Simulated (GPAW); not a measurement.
NdN:

```xyz
2
Lattice="0.0000 2.5660 2.5660 2.5660 0.0000 2.5660 2.5660 2.5660 0.0000" Properties=species:S:1:pos:R:3 pbc="T T T"
Nd    2.5660    2.5660    2.5660
N     0.0000    0.0000    0.0000
```

- Program: GPAW 26.7.0
- Task: single point
- Functional: PBE
- Potentials or basis: GPAW PAW data sets (gpaw-data 1.2.1)
- Cutoff: 800 eV
- Basis: pw
- k mesh: 9 × 9 × 9
- Occupations: fermi-dirac, width 0.05 eV
- Spin: collinear spin, ferromagnetic start
- Starting moments: [3.0, 0.0] μB

On this cell: pressure -6.1 GPa; largest force zero by symmetry; net moment 3.00 μB per cell; site moments Nd +2.93; N -0.11 μB; band gap on the k mesh none (metal or under the smearing width).

The same run follows on a disturbed copy (atoms moved at random, drawn with an rms of 0.05 Å):

```
CELL_PARAMETERS angstrom
0.00000 2.56600 2.56600
2.56600 0.00000 2.56600
2.56600 2.56600 0.00000
ATOMIC_POSITIONS crystal
Nd 0.50761 0.50136 0.49274
N 0.00196 0.99539 0.98329
```

**Question.** What does the disturbed cell give?

**Answer.** The energy (extrapolated to zero smearing) moves by +0.7 meV/atom; pressure -6.0 GPa; largest force 0.046 eV/Å; net moment 3.00 μB per cell; site moments Nd +2.93; N -0.11 μB; band gap on the k mesh none (metal or under the smearing width).

Forces on the atoms (eV/Å):
```
Nd  -0.029 -0.028 -0.021
N    0.029  0.028  0.021
```

Caveats: one-centre terms of the f shell are cut off; the magnetic or orbital state may not be the lowest; spin-orbit coupling is left out, which moves the levels of the heavy elements; without U or exact exchange the f levels are misplaced, which can close gaps and shift moments and volumes.

Timing: of two timed runs behind this (PBE single point; inputs of 2 atoms), the shorter took 34 s of wall time and the longer 12 min, on one thread of AMD EPYC 9R45 (Zen 5) or Intel Xeon Platinum 8488C (Sapphire Rapids). The hosts were shared with other jobs, which can slow a run.
